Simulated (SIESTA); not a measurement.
# Ag: equation of state with PBE

Ag:

```
Ag
1.0
     0.00000    2.04275    2.04275
     2.04275    0.00000    2.04275
     2.04275    2.04275    0.00000
Ag
1
Direct
  0.00000 0.00000 0.00000
```

```json
{
 "Program": "SIESTA 5.4.2",
 "Task": "equation of state",
 "Functional": "PBE",
 "Potentials or basis": "PseudoDojo 0.5 standard (PBE files)",
 "Basis": "DZP (energy shift 0.002 Ry)",
 "Grid cutoff": "800 Ry",
 "Energy shift": "0.002 Ry",
 "k mesh": "11 × 11 × 11",
 "Occupations": "fermi-dirac, width 0.05 eV",
 "Spin": "no spin polarisation"
}
```

* Equilibrium volume: 18.00 Å³/atom (rough: see the caveat)
* Bulk modulus: 82 GPa (rough)

Energy against volume, from the lowest point:
| volume (Å³/atom) | energy (meV/atom) |
| --- | --- |
| 16.025 | 76.44 |
| 16.366 | 49.44 |
| 16.707 | 29.04 |
| 17.048 | 15.02 |
| 17.389 | 5.78 |
| 17.730 | 0.90 |
| 18.071 | 0.00 |

All runs of the series together: 2.8 min on 1 thread of Arm Neoverse V1 (shared host).

Caveat: the fit is doubtful: noisy points or a state that changes with volume; the minimum lies near or beyond the end of the volumes run; semicore shells carry a single zeta, which can move pressures by several GPa and volumes by a few percent; the basis of atomic orbitals isn't converged, which shifts pressures, moduli and gaps.
